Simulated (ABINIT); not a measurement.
# In2Au (Fm-3m) in ABINIT: equation of state

Aim: energy against volume of In2Au in PBEsol, for its equilibrium volume and stiffness.

All numbers are computed with ABINIT 10.8.3 (patched build); they aren't measurements. Logs are shortened: lines on timing, memory, paths and dates and some standing lists are left out, and cuts for length are marked. The log counts tension as positive stress, the text compression.

## 1. The structure

Symmetry: Fm-3m, No. 225, cubic system. The conventional cell has a = 6.502 Å, b = 6.502 Å, c = 6.502 Å, α = 90.00°, β = 90.00°, γ = 90.00°. Au (site symmetry m-3m) is surrounded by 8 In at 2.82 Å. Around In (site symmetry -43m) lie 4 Au at 2.82 Å.

## 2. Equation of state, PBEsol

File run.abi:

```
# Datasets: one volume each
ndtset 7
getwfk -1
scalecart1 3*0.9795861087
scalecart2 3*0.9864848297
scalecart3 3*0.9932883884
scalecart4 3*1.0000000000
scalecart5 3*1.0066227096
scalecart6 3*1.0131594038
scalecart7 3*1.0196128224

# Pseudopotentials
pp_dirpath "./"
pseudos "Au.upf, In.upf"

# Structure
acell 3*1.0
rprim
     0.0000000000     6.1434996312     6.1434996312
     6.1434996312     0.0000000000     6.1434996312
     6.1434996312     6.1434996312     0.0000000000
ntypat 2
znucl 79 49
natom 3
typat 1 2 2
xred
     0.0000000000     0.0000000000     0.0000000000
     0.7500000000     0.7500000000     0.7500000000
     0.2500000000     0.2500000000     0.2500000000

# Plane-wave basis
ecut 38.0

# k points
kptopt 1
ngkpt 7 7 7
nshiftk 1
shiftk 0.0 0.0 0.0

# Exchange and correlation
ixc -116133

# Bands and occupations
nband 27
occopt 3
tsmear 0.00183747

# SCF cycle
nstep 100
tolvrs 1.0e-10

# Output
iomode 3
prtwf 1
prtden 0
prteig 0
prtebands 0
enunit 2
```

Potentials or basis: PseudoDojo NC SR PBEsol v0.4.1 standard.

Started as:

```
$ abinit run.abi > log 2>&1
```

run.abo:

```text
.Version 10.8.3 of ABINIT
 DATASET    1 : space group Fm -3 m (#225); Bravais cF (face-center cubic)
================================================================================
 Values of the parameters that define the memory need for DATASET  1.
     intxc =       0    ionmov =       0      iscf =       7    lmnmax =       7
     lnmax =       7     mgfft =      48  mpssoang =       4    mqgrid =    3001
     natom =       3  nloc_mem =       1    nspden =       1   nspinor =       1
    nsppol =       1      nsym =      48    n1xccc =    2501    ntypat =       2
    occopt =       3   xclevel =       2
       mpw =        4895          nfft =      110592          nkpt =          20
================================================================================
================================================================================
[... 61 lines left out ...]
 DATASET    7 : space group Fm -3 m (#225); Bravais cF (face-center cubic)
================================================================================
 Values of the parameters that define the memory need for DATASET  7.
     intxc =       0    ionmov =       0      iscf =       7    lmnmax =       7
     lnmax =       7     mgfft =      50  mpssoang =       4    mqgrid =    3001
     natom =       3  nloc_mem =       1    nspden =       1   nspinor =       1
    nsppol =       1      nsym =      48    n1xccc =    2501    ntypat =       2
    occopt =       3   xclevel =       2
       mpw =        5521          nfft =      125000          nkpt =          20
================================================================================
================================================================================

--------------------------------------------------------------------------------
------------- Echo of variables that govern the present computation ------------
--------------------------------------------------------------------------------
 -outvars: echo values of preprocessed input variables --------
            acell      1.0000000000E+00  1.0000000000E+00  1.0000000000E+00 Bohr
              amu      1.96966540E+02  1.14820000E+02
             ecut      3.80000000E+01 Hartree
           enunit           2
           getwfk          -1
              ixc     -116133
           jdtset        1    2    3    4    5    6    7
         kptrlatt        7    0    0      0    7    0      0    0    7
          kptrlen1     5.95760208E+01
          kptrlen2     5.99955840E+01
          kptrlen3     6.04093598E+01
          kptrlen4     6.08175435E+01
          kptrlen5     6.12203204E+01
          kptrlen6     6.16178661E+01
          kptrlen7     6.20103472E+01
            natom           3
            nband          27
           ndtset           7
            ngfft1         48      48      48
            ngfft2         48      48      48
            ngfft3         48      48      48
[... 81 lines left out ...]
                       2.5000000000E-01  2.5000000000E-01  2.5000000000E-01
            znucl       79.00000   49.00000

================================================================================

 chkinp: Checking input parameters for consistency, jdtset=   1.

 chkinp: Checking input parameters for consistency, jdtset=   2.
[... 29 lines left out ...]
 getcut: wavevector=  0.0000  0.0000  0.0000  ngfft=  48  48  48
         ecut(hartree)=     38.000   => boxcut(ratio)=   2.03241

--- Pseudopotential description ------------------------------------------------
- pspini: atom type   1  psp file is ./Au.upf
12 -116133 3 -1 1340                          pspcod,pspxc,lmax,lloc,mmax
     nproj     2     2     2     1

- pspini: atom type   2  psp file is ./In.upf
12 -116133 2 -1 1940                          pspcod,pspxc,lmax,lloc,mmax
     nproj     2     2     2     0

   3.71605402E+03                                ecore*ucvol(ha*bohr**3)
--------------------------------------------------------------------------------

================================================================================

--- !BeginCycle
iteration_state: {dtset: 1, }
solver: {iscf: 7, nstep: 100, nline: 4, wfoptalg: 0, }
tolerances: {tolvrs: 1.00E-10, }
...
[... 1161 lines left out ...]
-Cartesian components of stress tensor (GPa)         [Pressure= -1.9189E+00 GPa]
- sigma(1 1)=  1.91891702E+00  sigma(3 2)=  0.00000000E+00
- sigma(2 2)=  1.91891702E+00  sigma(3 1)=  0.00000000E+00
- sigma(3 3)=  1.91891702E+00  sigma(2 1)=  0.00000000E+00

== END DATASET(S) ==============================================================
================================================================================

 -outvars: echo values of variables after computation  --------
            acell      1.0000000000E+00  1.0000000000E+00  1.0000000000E+00 Bohr
           etotal1    -2.8004048748E+02
           etotal2    -2.8004239524E+02
           etotal3    -2.8004368721E+02
           etotal4    -2.8004444721E+02
           etotal5    -2.8004476398E+02
           etotal6    -2.8004469243E+02
           etotal7    -2.8004426173E+02
            fcart1    -8.1561930532E-31  1.5147215670E-30 -1.7477556543E-30
                      -8.1561930532E-31  1.5147215670E-30 -1.7477556543E-30
                       1.6312386106E-30 -3.0294431340E-30  3.4955113085E-30
            fcart2     4.6280884984E-31 -4.6280884984E-31  4.6280884984E-31
                       2.5454486741E-30  2.3140442492E-31 -1.6198309744E-30
                      -3.0082575239E-30  2.3140442492E-31  1.1570221246E-30
            fcart3     2.2981941335E-31 -5.7454853337E-32 -1.7236456001E-31
                      -4.5963882670E-31  1.1490970667E-31  3.4472912002E-31
                       2.2981941335E-31 -5.7454853337E-32 -1.7236456001E-31
            fcart4     1.0272462962E-30  3.4241543206E-31 -1.4838002056E-30
[... 52 lines left out ...]
           xangst3     0.0000000000E+00  0.0000000000E+00  0.0000000000E+00
                       4.8437708228E+00  4.8437708228E+00  4.8437708228E+00
                       1.6145902743E+00  1.6145902743E+00  1.6145902743E+00
           xangst4     0.0000000000E+00  0.0000000000E+00  0.0000000000E+00
                       4.8764999967E+00  4.8764999967E+00  4.8764999967E+00
                       1.6254999989E+00  1.6254999989E+00  1.6254999989E+00
           xangst5     0.0000000000E+00  0.0000000000E+00  0.0000000000E+00
                       4.9087956401E+00  4.9087956401E+00  4.9087956401E+00
                       1.6362652134E+00  1.6362652134E+00  1.6362652134E+00
           xangst6     0.0000000000E+00  0.0000000000E+00  0.0000000000E+00
                       4.9406718293E+00  4.9406718293E+00  4.9406718293E+00
                       1.6468906098E+00  1.6468906098E+00  1.6468906098E+00
           xangst7     0.0000000000E+00  0.0000000000E+00  0.0000000000E+00
                       4.9721419251E+00  4.9721419251E+00  4.9721419251E+00
                       1.6573806417E+00  1.6573806417E+00  1.6573806417E+00
             xred      0.0000000000E+00  0.0000000000E+00  0.0000000000E+00
                       7.5000000000E-01  7.5000000000E-01  7.5000000000E-01
                       2.5000000000E-01  2.5000000000E-01  2.5000000000E-01
 Calculation completed.
```

Wall time 11 min (1 thread of Intel Xeon 6975P-C (Granite Rapids), shared host); peak memory 0.16 GiB.

Results:

| Item | Value |
| --- | --- |
| Equilibrium volume | 23.49 Å³/atom |
| Bulk modulus | 61 GPa |
| Pressure derivative of the bulk modulus | 6.6 (rough: it moves with the points fitted) |

Energy against volume, from the lowest point:
| volume (Å³/atom) | energy (meV/atom) |
| --- | --- |
| 21.532 | 38.79 |
| 21.990 | 21.49 |
| 22.448 | 9.77 |
| 22.907 | 2.87 |
| 23.365 | 0.00 |
| 23.823 | 0.65 |
| 24.281 | 4.56 |

Caveat: pressures at fixed basis lie under the slope of the energies.
